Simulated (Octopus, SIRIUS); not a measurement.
This is a calculation of LiO for Octopus 16.4. Atoms were shifted at random by some hundredths of an Å from the given cell, which wasn't relaxed again for these runs. The cell comes from a database or a generator and needn't be the stable form of this composition.

The input inp:

```
CalculationMode = gs
UnitsOutput = eV_Angstrom
PeriodicDimensions = 3
ExperimentalFeatures = yes
PseudopotentialSet = pseudodojo_pbesol
%LatticeParameters
 1*angstrom | 1*angstrom | 1*angstrom
%
%LatticeVectors
 2.671606 | 0 | 0
 0 | 2.671606 | 0
 0 | 0 | 2.131882
%
%ReducedCoordinates
 "O" | 0.502576 | 0.487004 | 0.494233
 "Li" | 0.01446 | 0.016386 | -0.017977
%
%Spacing
 0.11615678*angstrom | 0.11615678*angstrom | 0.11843789*angstrom
%
DerivativesOrder = 8
%KPointsGrid
 10 | 10 | 12
%
KPointsUseSymmetries = yes
XCFunctional = gga_x_pbe_sol + gga_c_pbe_sol
SmearingFunction = fermi_dirac
Smearing = 0.05*eV
ExtraStates = 6
Eigensolver = chebyshev_filter
ConvRelDens = 3e-7
MaximumIter = 120
```

Potentials or basis: pseudodojo_pbesol (PseudoDojo 0.4, PBEsol).

Launch:

```bash
$ OMP_NUM_THREADS=1 octopus > out.log
```

**Question.** What does the same run look like in SIRIUS 7.10.0? Potentials or basis there: PseudoDojo 0.4.1 PBEsol standard (scalar relativistic), cutoff 1152 eV.

**Answer.** As run (cutoffs and basis follow the program's own potentials, and thresholds, step limits or extra output files can differ):

File sirius.json:

```json
{
  "control": {
    "processing_unit": "cpu",
    "verbosity": 2,
    "num_bands_to_print": 11,
    "print_forces": true,
    "print_stress": true
  },
  "parameters": {
    "electronic_structure_method": "pseudopotential",
    "xc_functionals": ["XC_GGA_X_PBE_SOL", "XC_GGA_C_PBE_SOL"],
    "gk_cutoff": 9.2,
    "pw_cutoff": 18.4,
    "ngridk": [10, 10, 12],
    "shiftk": [0, 0, 0],
    "smearing": "fermi_dirac",
    "smearing_width": 0.0018374661,
    "num_bands": 11,
    "num_mag_dims": 0,
    "num_dft_iter": 100,
    "energy_tol": 1e-08,
    "density_tol": 1e-06
  },
  "iterative_solver": {
    "type": "davidson",
    "min_tolerance": 1e-09,
    "tolerance_scale": [0.1, 0.25]
  },
  "mixer": {
    "type": "anderson",
    "beta": 0.7,
    "max_history": 8
  },
  "settings": {
    "tol_ne": 1e-10,
    "pseudo_grid_cutoff": 6.5
  },
  "unit_cell": {
    "lattice_vectors": [
      [5.048603652907, 0.0, 0.0],
      [0.0, 5.048603652907, 0.0],
      [0.0, 0.0, 4.028673110019]
    ],
    "atom_coordinate_units": "lattice",
    "atom_types": ["O", "Li"],
    "atom_files": {
      "Li": "Li.json",
      "O": "O.json"
    },
    "atoms": {
      "O": [
        [0.502576, 0.487004, 0.494233]
      ],
      "Li": [
        [0.01446, 0.016386, -0.017977]
      ]
    }
  }
}
```

Potentials or basis: PseudoDojo 0.4.1 PBEsol standard (scalar relativistic).

The run is started by

```console
$ upf_to_json Li.upf
$ upf_to_json O.upf
$ OMP_NUM_THREADS=1 sirius.scf --input=sirius.json --output=out.json --task=0
```

Both were run:

|  | Octopus | SIRIUS |
| --- | --- | --- |
| Largest force | 0.129 eV/Å | 0.123 eV/Å |
| Energy over the undisturbed cell | 1.9 meV/atom | 2.7 meV/atom |

Wall-clock times with 2 atoms in the input: PBEsol single point in Octopus, 18 min on one thread of Arm Neoverse V1. Time covers all that its run computed. The hosts were shared, so the times are rough.
